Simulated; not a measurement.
The calculation used DFT PBE, scalar-relativistic, plane waves, PAW. Settings: cutoff 420 eV, Γ-centred meshes spaced at most about 0.3 Å⁻¹ (2π included), Gaussian smearing. No spin polarisation.

Temperature and zero-point effects are left out.

Compare these two cells of SrO, each relaxed at this level.

A. Space group P6_3/mmc (No. 194), hexagonal, a = 4.290 Å, c = 5.183 Å. Sr has 5 O at 2.48–2.59 Å; O is surrounded by 5 Sr at 2.48–2.59 Å.

B. Space group Fm-3m (No. 225), cubic, a = 5.195 Å. Sr has 6 O at 2.60 Å; O has 6 Sr at 2.60 Å.

Question: Which is lower in energy, and by how much?

Answer: B is lower, by 51 meV/atom. A has space group P6_3/mmc (No. 194), 20.7 Å³/atom and a gap of 2.61 eV on its mesh; B has the rock salt type, space group Fm-3m (No. 225), 17.5 Å³/atom and a gap of 3.33 eV. Counting O atoms around Sr (those within 1.25 times the shortest such distance or 1.15 times the sum of covalent radii), A has Sr 5 and B has Sr 6. The denser one is the lower, and pressure would at first widen the difference. Origin: A, reached from a Materials Project cell (its symmetry changed); B, reached from a cell as deposited in COD, among other starts.

Kohn–Sham gaps at this level usually fall short of measured ones.
